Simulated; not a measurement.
# YN (F-43m): a series of runs

The runs below take YN through single point, with HSE06 form with a typed share of exact exchange.

Everything below comes from runs of the program. Logs are shortened: lines on timing, memory, paths and dates and some standing lists are left out, and cuts for length are marked.

## (1) The crystal as given

It takes space group F-43m (No. 216, cubic). Conventional cell: a = 5.296 Å, b = 5.296 Å, c = 5.296 Å, α = 90.00°, β = 90.00°, γ = 90.00°. Y (site symmetry -43m) has 4 N at 2.29 Å as nearest neighbours. N (site symmetry -43m) has 4 Y at 2.29 Å as nearest neighbours.

The cell comes from a database or a generator and needn't be the stable form of this composition.

## (2) Single point, HSE06 form with a typed share of exact exchange

input.yaml

```yaml
crystal:
  lattice:
    - [0.0, 2.647993, 2.647993]
    - [2.647993, 0.0, 2.647993]
    - [2.647993, 2.647993, 0.0]
  atoms:
    - { symbol: "Y", position: [0.0, 0.0, 0.0] }
    - { symbol: "N", position: [0.25, 0.25, 0.25] }
hamiltonian:
  xc: { exchange: pbe, correlation: pbe, exx: { coeff: 0.25, omega: 0.2 } }
  pseudopotentials: { kind: paw }
kpoints:
  mp_grid: { grid: [5, 5, 5] }
scf:
  occupations: { method: fermi_dirac, width: 0.05 }
output:
  forces: true
  stress: true
  eigenvalues: true
  write_density: true
  write_potential: true
  elf: true
  volumetric_format: npy
```

Potentials or basis: built-in PAW.

The run is started by

```bash
$ dft run input.yaml --threads 2 --pin off --max-ram 5632MiB --backend cpu --events-out ev --progress --plain --runs-dir out
```

What it wrote:

```text
Warning: output.stress: scf.convergence.dr2_threshold = 1e-7 eV (the SCF's general default) is looser than the 2e-10 eV advised for a printed stress (1e-10 eV for each atom of the cell: 2). What an SCF threshold leaves in a stress goes as its square root, and in the free energy as the threshold itself, and one threshold admits the most on a small cell: of the crystals measured, under no hybrid functional and no lock of the moments, on runs that ended without the residual-converged pass, on stresses that held no estimate of that error, the worst erred by over 100 MPa in a component at 1e-7 eV an atom and by under 5 at 1e-10. Set scf.convergence.dr2_threshold to 2e-10 eV or tighter. The threshold is an SCF's pass mark: one that does not reach it within its budget of iterations ends unconverged, or closes short of it on a stop that the run arms, and scf.convergence.dr2_threshold's page says what that costs each kind of run
Warning: output.stress: scf.exx.energy_threshold = 1e-6 eV is looser than the 2e-8 eV advised for a stress under a hybrid functional (1e-8 eV for each atom of the cell: 2). Every SCF of the exchange loop can meet its threshold on dr2 while the loop round them stops early: no threshold on dr2 bounds what that leaves in the stress. Set scf.exx.energy_threshold to 2e-8 eV or tighter. The threshold is the loop's pass mark: a loop that does not reach it within its budget of cycles ends unconverged, and scf.exx.energy_threshold's page has the law
Warning: RAYON_NUM_THREADS=2 ignored (pool sized by the plan → 2); use --threads N
Engine: dft, x86_64-unknown-linux-gnu
Pseudopotentials: kind: paw
Pseudopotential: Y, paw, valence charge 11, recommended cutoff 420 eV (normal), Y.paw
Pseudopotential: N, paw, valence charge 5, recommended cutoff 420 eV (normal), N.paw
Functional definition: unnamed
  parameter a_1 = 0.25
  parameter omega_1 = 0.2/angstrom
  exchange = pbe_x + (-a_1)*pbe_x_sr(omega_1) + a_1*exact_x_sr(omega_1)
  correlation = pbe_c
Crystal: 2 atoms, lattice volume = 37.135 Å³
Basis set: ecut = 420 eV, 725 PW (Γ), exchange–correlation on 54×54×54 points (8 copies of the dense FFT grid, shifted against one another)
Bands: 12, of which v1, the nominal top of the filled ones, is band 8 counted from 1 (7 counted from 0)
Symmetry: 24 space group operations
Space group: F-43m (ITA 216), of the structure as read, at distance tolerance 3.3e-5 Å
k-points: 10 of 125 (time reversal used)
Non-local potential: Y, projectors of the file, l = 0: 3, l = 1: 2, l = 2: 2, l = 3: 1
Non-local potential: N, projectors of the file, l = 0: 2, l = 1: 2, l = 2: 1
PAW form: soft (Blöchl's): semilocal exchange-correlation on the pseudo side does not see the compensation charge
PAW frozen core: Y, regenerated for the run's functional, and the local potential with it (the file was generated under x = pbe(κ = 0.804, μ = 0.2195149727645171), c = pbe(β = 0.06672455060314922))
PAW frozen core: N, regenerated for the run's functional, and the local potential with it (the file was generated under x = pbe(κ = 0.804, μ = 0.2195149727645171), c = pbe(β = 0.06672455060314922))
PAW one-centre angular grid: Y, 590 points (default); XC on 64 Gauss nodes
PAW one-centre angular grid: N, 110 points (default); XC on 64 Gauss nodes
Initial density: superposition of atomic densities (neutral atoms: chi_scale 0, normalization atom), corrected by the library's trained network
Initial wavefunctions: pseudopotential atomic-orbital guess
Functional: x = pbe(κ = 0.804, μ = 0.2195149727645171), c = pbe(β = 0.06672455060314922), warm-up for x = pbe(κ = 0.804, μ = 0.2195149727645171) + 0.25 (exact − pbe) at short range (hse, ω = 0.2 Å⁻¹), c = pbe(β = 0.06672455060314922)
SCF iter   1: F=—  HF=-4235.579262 eV  |F-HF|=—  |Δ(HF+E_count)|=         —  Δρ=1.98e-3  dr2=2.21e-3  ethr=1.77e-3  ⟨swp⟩=5.6  Hψ=501  notcnv=0
preconditioner: auto → none  [insulator: Δε(μ)=2.236 eV  Ē_g=16.289 eV  σ=0.050 eV  W_gap=1.00  n_scr=8 (ndim 8)  ℏωp=22.8 eV  f_vac=0.000  D(μ)=0.00/eV (n_scr^D=0)]
iter 2 solved again at ethr=1.26e-6 eV; its pass at ethr=1.38e-5 eV (dr2=2.01e-4 eV) is discarded
SCF iter   2: F=-4235.579312 eV  HF=-4235.579265 eV  |F-HF|=4.70e-5  |Δ(HF+E_count)|=   3.35e-6  Δρ=7.25e-4  dr2=1.92e-4  ethr=1.26e-6  ⟨swp⟩=2.7  Hψ=496  notcnv=0
SCF 1 stopped early in 2 iterations: F = -4235.579312 eV  dr2 = 1.92e-4
Initial density: handed on by an earlier stage of this run
Initial wavefunctions: those handed on with the density
Functional: x = pbe(κ = 0.804, μ = 0.2195149727645171) + 0.25 (exact − pbe) at short range (hse, ω = 0.2 Å⁻¹), c = pbe(β = 0.06672455060314922)
Exchange kernel: α = 0.2500, screened, ω = 0.2000 Å⁻¹, Wigner–Seitz truncation, v(0) = 1122.4246 eV·Å³, q-mesh 5×5×5, nearest image of the exchange supercell L = 18.72 Å, pair-density grid 15×15×15, without the augmentation charges, whose exchange is taken in its separable form by FFT convolution over the k-point mesh (sized by the pseudopotential files, 24×24×24 at the most), smooth part of the exact exchange by density-matrix convolution
Frozen-core exchange: fock
SCF iter   1: F=—  HF=-4237.983598 eV  |F-HF|=—  |Δ(HF+E_count)|=         —  Δρ=8.14e-3  dr2=4.39e-2  ethr=1.20e-5  ⟨swp⟩=5.7  Hψ=519  notcnv=0
preconditioner: auto → none  [insulator: Δε(μ)=3.279 eV  Ē_g=18.421 eV  σ=0.050 eV  W_gap=1.00  n_scr=8 (ndim 8)  ℏωp=22.8 eV  f_vac=0.000  D(μ)=0.00/eV (n_scr^D=0)]
SCF iter   2: F=—  HF=-4237.974467 eV  |F-HF|=—  |Δ(HF+E_count)|=   9.13e-3  Δρ=7.59e-3  dr2=1.95e-2  ethr=1.20e-5  ⟨swp⟩=4.9  Hψ=407  notcnv=0
SCF iter   3: F=—  HF=-4237.970651 eV  |F-HF|=—  |Δ(HF+E_count)|=   3.82e-3  Δρ=2.09e-3  dr2=2.58e-3  ethr=1.20e-5  ⟨swp⟩=4.7  Hψ=317  notcnv=0
SCF iter   4: F=—  HF=-4237.977878 eV  |F-HF|=—  |Δ(HF+E_count)|=   7.23e-3  Δρ=1.38e-3  dr2=1.15e-3  ethr=9.73e-6  ⟨swp⟩=3.9  Hψ=286  notcnv=0
SCF iter   5: F=—  HF=-4237.977579 eV  |F-HF|=—  |Δ(HF+E_count)|=   3.00e-4  Δρ=3.12e-4  dr2=5.15e-5  ethr=6.85e-6  ⟨swp⟩=3.0  Hψ=222  notcnv=0
SCF iter   6: F=-4237.977672 eV  HF=-4237.977672 eV  |F-HF|=9.11e-7  |Δ(HF+E_count)|=   9.39e-5  Δρ=1.44e-4  dr2=4.08e-6  ethr=2.72e-7  ⟨swp⟩=3.0  Hψ=273  notcnv=0
SCF 2 stopped early in 6 iterations: F = -4237.977672 eV  dr2 = 4.08e-6
hybrid outer 1: dexx = +8.552e-3 eV, tail = 1.73e-5 eV
Exchange kernel: α = 0.2500, screened, ω = 0.2000 Å⁻¹, Wigner–Seitz truncation, v(0) = 1122.4246 eV·Å³, q-mesh 5×5×5, nearest image of the exchange supercell L = 18.72 Å, pair-density grid 15×15×15, without the augmentation charges, whose exchange is taken in its separable form by FFT convolution over the k-point mesh (sized by the pseudopotential files, 24×24×24 at the most), smooth part of the exact exchange by density-matrix convolution
Frozen-core exchange: fock
SCF iter   1: F=—  HF=-4237.977692 eV  |F-HF|=—  |Δ(HF+E_count)|=         —  Δρ=1.02e-4  dr2=3.24e-6  ethr=5.40e-7  ⟨swp⟩=5.7  Hψ=342  notcnv=0
preconditioner: auto → none  [insulator: Δε(μ)=3.251 eV  Ē_g=18.417 eV  σ=0.050 eV  W_gap=1.00  n_scr=8 (ndim 8)  ℏωp=22.8 eV  f_vac=0.000  D(μ)=0.00/eV (n_scr^D=0)]
SCF iter   2: F=—  HF=-4237.977691 eV  |F-HF|=—  |Δ(HF+E_count)|=   7.99e-7  Δρ=2.66e-5  dr2=7.78e-8  ethr=1.95e-8  ⟨swp⟩=3.0  Hψ=238  notcnv=0
SCF iter   3: F=-4237.977692 eV  HF=-4237.977692 eV  |F-HF|=8.07e-9  |Δ(HF+E_count)|=   8.30e-8  Δρ=4.48e-6  dr2=9.81e-9  ethr=4.17e-10  ⟨swp⟩=4.2  Hψ=337  notcnv=0  defer=1
SCF 3 converged in 3 iterations: F = -4237.977692 eV  dr2 = 9.81e-9
  Residual-converged pass: ⟨swp⟩=3.0  Hψ=239  notcnv=0  max |occ|·‖R‖ = 2.3e-6 eV (tolerance 2.4e-6 eV)  dr2=9.91e-9  dr2_onsite=3.58e-10  max |Δocc| = 1.0e-21
hybrid outer 2: dexx = +1.655e-7 eV, tail = 2.46e-8 eV, Δε = 2.45e-3 eV (about 1.23e-4 eV left of the loop's levels)
hybrid SCF converged: 2 outer / 9 inner (+2 warm-up), last move |dexx| = 1.65e-7 eV, tail = 2.46e-8 eV
Stability not checked: this state was not tested for a lower state beside it, because the functional holds exact exchange (a hybrid, or Hartree-Fock), whose exchange loop this test does not read (fock_operator; see scf.lower_state_search)
Free energy (F): -4237.977692 eV
Frozen-core exchange: fock
Harris-Foulkes:  -4237.977692 eV  (|F-HF|=8.07e-9)
Internal energy: -4237.977692 eV  (E = F + TS)
E sigma→0 (E₀):  -4237.977692 eV
Fermi energy:    9.016750 eV
--- Per-component energies (eV) ---
  E_band       = -128.064514
  E_kinetic    = 435.587073
  E_local      = -814.614527  (includes V_loc(G=0)·N_el)
  E_nonlocal   = 94.228569
  E_hartree    = 266.302285
  E_xc         = -187.823072
  E_vxc        = -220.142008  (∫ρ·V_xc dr)
  E_exx        = -40.792769  (= α·E_x^exact, valence–valence)
  E_paw        = -2960.511545  (= ΣΔE_a)
  E_vpaw       = -74.143271  (= ΣTr[D̂ρ^β])
  E_aug_tail   = 0.000094  (compensation charges beyond the density's cutoff)
  E_ewald      = -1029.950987
  E_core_change = -0.402812  (= ΣΔE_core)
  E_smearing   = -0.000000  (= −TS)
  E_closure    = -0.000000  (closes the sum)
  Σ components = -4237.977692   (vs F -4237.977692, Δ=-9.09e-13)
--- Forces (eV/Å), atoms counted from 1 ---
  atom   1  Y      0.00000000    -0.00000000     0.00000000
  atom   2  N     -0.00000000     0.00000000    -0.00000000
  max |Σ_I F_I| component: 4.63e-17 eV/Å
--- Stress (GPa, compression-positive) ---
       -2.768426       0.000000      -0.000000
        0.000000      -2.768426       0.000000
       -0.000000       0.000000      -2.768426
  P = ⅓ Tr σ = -2.7684 GPa (-27.684 kbar)
--- Band table (eV; the first three rows and the last of 10) ---
  k-point 0: bands = ["-35.4247", "-13.9541", "-13.9541", "-13.9541", "-5.6338", "5.9112", "5.9112", "5.9112", "10.5484", "14.3745", "14.3745", "17.5695"]
  k-point 1: bands = ["-35.4058", "-14.2247", "-13.9839", "-13.9839", "-5.2962", "5.5331", "6.1277", "6.1277", "12.0435", "13.9386", "13.9386", "16.8186"]
  k-point 2: bands = ["-35.3751", "-14.6223", "-14.0314", "-14.0314", "-4.8543", "5.7295", "6.4110", "6.4110", "13.1270", "14.3367", "14.3367", "15.6751"]
  k-point 9: bands = ["-35.3563", "-14.5920", "-14.2633", "-14.1379", "-4.5522", "5.6292", "6.4928", "7.2958", "11.2150", "13.3558", "15.3176", "16.9829"]
```

Wall time 16 s (2 threads of Intel Xeon at 2.70GHz, shared host); peak memory 0.77 GiB.

What came out:

| Quantity | Value |
| --- | --- |
| Free energy | -4237.9777 eV |
| Pressure | -2.8 GPa |
| Band gap on the k mesh | 3.25 eV, indirect (least direct gap 3.57 eV) |

Levels at points of the mesh, in eV from the valence-band top:
| k point | band 5 | band 6 | band 7 | band 8 | band 9 | band 10 | band 11 | band 12 |
| --- | --- | --- | --- | --- | --- | --- | --- | --- |
| (0.00, 0.00, 0.00) | -12.93 | -1.38 | -1.38 | -1.38 | 3.25 | 7.08 | 7.08 | 10.27 |

Caveat: odd divisions of the mesh miss points on the zone boundary, where band edges often lie, so the gap on the mesh can be too wide; the PAW data sets come from PBE, with cores solved anew for the run's functional, which leaves a small shift of forces and pressure; the thresholds are loose for stress. A k mesh can miss the band edges.

## (3) Single point, HSE06 form with a typed share of exact exchange

input.yaml, as its differences from that of step 2:

```diff
@@ -9,3 +9,3 @@
 hamiltonian:
-  xc: { exchange: pbe, correlation: pbe, exx: { coeff: 0.25, omega: 0.2 } }
+  xc: { exchange: pbe, correlation: pbe, exx: { coeff: 0.3, omega: 0.2 } }
   pseudopotentials: { kind: paw }
@@ -19,5 +19 @@
   eigenvalues: true
-  write_density: true
-  write_potential: true
-  elf: true
-  volumetric_format: npy
```

Potentials or basis: built-in PAW.

The run is started by

```bash
$ dft run input.yaml --threads 2 --pin off --max-ram 5632MiB --backend cpu --events-out ev --progress --plain --runs-dir out
```

Wall time 16 s (2 threads of Intel Xeon at 2.70GHz, shared host); peak memory 0.77 GiB.

It converged, with:

```
Free energy            : -4238.4736 eV
Pressure               : -3.1 GPa
Band gap on the k mesh : 3.47 eV, indirect (least direct gap 3.80 eV)
```

Levels at points of the mesh, in eV from the valence-band top:
| k point | band 4 | band 5 | band 6 | band 7 | band 8 | band 9 | band 10 | band 11 | band 12 |
| --- | --- | --- | --- | --- | --- | --- | --- | --- | --- |
| (0.00, 0.00, 0.00) | -21.49 | -13.19 | -1.40 | -1.40 | -1.40 | 3.47 | 7.38 | 7.38 | 10.60 |

Caveat: odd divisions of the mesh miss points on the zone boundary, where band edges often lie, so the gap on the mesh can be too wide; the PAW data sets come from PBE, with cores solved anew for the run's functional, which leaves a small shift of forces and pressure; the thresholds are loose for stress. A k mesh can miss the band edges.

## (4) Single point, HSE06 form with a typed share of exact exchange

input.yaml, as its differences from that of step 3:

```diff
@@ -9,3 +9,3 @@
 hamiltonian:
-  xc: { exchange: pbe, correlation: pbe, exx: { coeff: 0.3, omega: 0.2 } }
+  xc: { exchange: pbe, correlation: pbe, exx: { coeff: 0.4, omega: 0.2 } }
   pseudopotentials: { kind: paw }
```

The run is started by

```bash
$ dft run input.yaml --threads 2 --pin off --max-ram 5632MiB --backend cpu --events-out ev --progress --plain --runs-dir out
```

Run time: 17 s. Hardware: 2 threads of Intel Xeon at 2.70GHz, shared host; peak memory 0.77 GiB.

The run converged. Its results:

* Free energy: -4239.4807 eV
* Pressure: -3.7 GPa
* Band gap on the k mesh: 3.91 eV, indirect (least direct gap 4.27 eV)

Levels at points of the mesh, in eV from the valence-band top:
| k point | band 4 | band 5 | band 6 | band 7 | band 8 | band 9 | band 10 | band 11 | band 12 |
| --- | --- | --- | --- | --- | --- | --- | --- | --- | --- |
| (0.00, 0.00, 0.00) | -21.95 | -13.71 | -1.42 | -1.42 | -1.42 | 3.91 | 8.00 | 8.00 | 11.25 |

Caveat: odd divisions of the mesh miss points on the zone boundary, where band edges often lie, so the gap on the mesh can be too wide; the PAW data sets come from PBE, with cores solved anew for the run's functional, which leaves a small shift of forces and pressure; the thresholds are loose for stress.

## (5) Single point, HSE06 form with a typed share of exact exchange

input.yaml, as its differences from that of step 4:

```diff
@@ -9,3 +9,3 @@
 hamiltonian:
-  xc: { exchange: pbe, correlation: pbe, exx: { coeff: 0.4, omega: 0.2 } }
+  xc: { exchange: pbe, correlation: pbe, exx: { coeff: 0.5, omega: 0.2 } }
   pseudopotentials: { kind: paw }
```

The run is started by

```bash
$ dft run input.yaml --threads 2 --pin off --max-ram 5632MiB --backend cpu --events-out ev --progress --plain --runs-dir out
```

Wall time 23 s (2 threads of Intel Xeon at 2.70GHz, shared host); peak memory 0.78 GiB.

It converged, with:

* Free energy: -4240.5071 eV
* Pressure: -4.3 GPa
* Band gap on the k mesh: 4.37 eV, indirect (least direct gap 4.76 eV)

Levels at points of the mesh, in eV from the valence-band top:
| k point | band 5 | band 6 | band 7 | band 8 | band 9 | band 10 | band 11 | band 12 |
| --- | --- | --- | --- | --- | --- | --- | --- | --- |
| (0.00, 0.00, 0.00) | -14.22 | -1.45 | -1.45 | -1.45 | 4.37 | 8.63 | 8.63 | 11.90 |

Caveat: odd divisions of the mesh miss points on the zone boundary, where band edges often lie, so the gap on the mesh can be too wide; the PAW data sets come from PBE, with cores solved anew for the run's functional, which leaves a small shift of forces and pressure; the thresholds are loose for stress. A k mesh can miss the band edges.

## (6) Summary

| share of exact exchange | gap on the mesh (eV) | pressure (GPa) |
| --- | --- | --- |
| 0.25 | 3.25 | -2.8 |
| 0.3 | 3.47 | -3.1 |
| 0.4 | 3.91 | -3.7 |
| 0.5 | 4.37 | -4.3 |

Alike in all rows: task single point; level HSE06 form with a typed share of exact exchange; potentials or basis built-in PAW; no spin polarisation; cell as given; k mesh 5 × 5 × 5; cutoff (eV) 420; smearing fermi-dirac 0.05 eV.

On the cell as given the gap runs from 3.25 eV (HSE06 form with a typed share of exact exchange) to 4.37 eV (HSE06 form with a typed share of exact exchange).

Caveats: odd divisions of the mesh miss points on the zone boundary, where band edges often lie, so the gap on the mesh can be too wide; the PAW data sets come from PBE, with cores solved anew for the run's functional, which leaves a small shift of forces and pressure; the thresholds are loose for stress.

Absolute energies hang on the potentials; compare differences alone.
